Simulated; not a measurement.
**SiC (P6_3mc): a single-point run**

Wanted: a converged single-point run for SiC (P6_3mc), and a check of what comes out. The structure is shown as the input types it.

Computed with an electronic-structure code (DFT PBE, scalar-relativistic, plane waves, PAW, unless a step's input says otherwise).

2 further runs of the same task are left out: 2 that didn't finish. Runs told in other sessions of the task aren't counted.

### Step 1. The system as given

Symmetry: P6_3mc, No. 186, hexagonal system. The conventional cell has a = 2.164 Å, b = 2.164 Å, c = 3.552 Å, α = 90.00°, β = 90.00°, γ = 120.00°. Si (site symmetry 3m) has 4 C at 1.33 Å in its first shell of neighbours. Around C (site symmetry 3m) lie 4 Si at 1.33 Å.

As a file:

```xyz
4
Lattice="2.1644 0.0000 0.0000 -1.0822 1.8744 0.0000 0.0000 0.0000 3.5520" Properties=species:S:1:pos:R:3 pbc="T T T"
Si    0.0000    1.2496    0.0163
Si    1.0822    0.6248    1.7923
C     0.0000    1.2496    1.3512
C     1.0822    0.6248    3.1273
```

### Step 2. The calculation

Input file input.yaml:

```yaml
crystal:
  lattice:
    - [2.16435562, 0.0, 0.0]
    - [-1.08217781, 1.87438695, 0.0]
    - [0.0, 0.0, 3.55201805]
  atoms:
    - { symbol: Si, position: [0.3333333333333, 0.6666666666667, 0.0045824632] }
    - { symbol: Si, position: [0.6666666666667, 0.3333333333333, 0.5045824632] }
    - { symbol: C, position: [0.3333333333333, 0.6666666666667, 0.3804175368] }
    - { symbol: C, position: [0.6666666666667, 0.3333333333333, 0.8804175368] }
basis:
  ecutwfc: 420
  ecutrho_ratio: 4
kpoints:
  mp_grid: { grid: [12, 12, 8] }
hamiltonian:
  xc: pbe
scf:
  occupations: { method: gaussian, width: 0.05 }
  max_iter: 50
output:
  forces: true
  stress: true
```

Started as:

```
$ dft run input.yaml --threads 4 --pin off --max-ram 7168MiB --backend cpu --events-out ev --progress --plain --runs-dir out
```

What happens when this is run?

This run ends as converged. It gives a pressure of 1577 GPa, which is large; a structure far from rest gives such values too, whatever the setting.

All distances are much too short, so cores begin to overlap. The shortest distance in the input is 1.33 Å, between atoms 1 (Si) and 4 (C).

Fix: use the intended lattice or bond lengths.

Of two timed runs behind this (inputs of 4 atoms), the shorter took 0.39 s of wall time and the longer 10 s, on 4 threads of Intel Xeon 6975P-C (Granite Rapids). Of these: PBE single point, 10 s. The hosts were shared, so the times are rough. The program was a development build.
